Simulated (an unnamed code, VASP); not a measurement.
**TiSe: VASP beside the unnamed code**

```
CELL_PARAMETERS angstrom
4.20603 0.00000 0.00000
0.00000 4.20603 0.00000
0.00000 0.00000 6.02406
ATOMIC_POSITIONS crystal
Se 0.00000 0.50000 0.76056
Se 0.50000 0.00000 0.23944
Ti 0.00000 0.00000 0.00000
Ti 0.50000 0.50000 0.00000
```

Change from the starting cell: volume scaled by 1.02.

Alike in both runs: task single point; functional PBE; k mesh 7 × 7 × 5; occupations fermi-dirac, width 0.05 eV; no spin polarisation.

|  | VASP | unnamed code |
| --- | --- | --- |
| version | VASP 6.6.1 | unnamed code |
| potentials or method | VASP PAW PBE potentials, release 64 (Se, Ti_sv) | unnamed-code PAW |
| plane-wave cutoff (eV) | 520 | 420 |
| valence electrons in the cell | 36 | 56 |

The unnamed code gave:

* gap on the k mesh at the Fermi level (eV): none
* pressure (GPa): -1.4
* largest component of the traceless stress (GPa): 0.47
* rms of the force components (eV/Å): 0.090

**Question.** Which values does VASP return?

**Answer.** gap on the k mesh at the Fermi level (eV): none; pressure (GPa): -1.3; largest component of the traceless stress (GPa): 0.46; rms of the force components (eV/Å): 0.082.

Atom by atom the forces differ by 0.008 eV/Å (rms over components). A gap of «none» marks a metal or a gap that the smearing closes. The two sets of potentials don't hold the same shells in valence.

Caveats: this functional lacks dispersion, which binds the layers, so the pressure and a relaxed spacing across them are unreliable.

Time and hardware:

|  | VASP | unnamed code |
| --- | --- | --- |
| wall time | not given | 8.1 s |
| run on | 1 core | 2 threads |
| processor | Intel Xeon Platinum 8375C (Ice Lake) | Intel Xeon at 2.5 GHz (Skylake/Cascade Lake) |
| launch command | `mpirun -np 1 vasp_std > vasp.out` | `dft run input.yaml --threads 2 --pin off --max-ram 5120MiB --backend cpu --events-out ev --progress --plain --runs-dir out` |

Each time is that of a single run on a host shared with other jobs, which can slow it. A run may also have computed things that aren't shown. The unnamed code was a development build. These times show the scale of the cost.
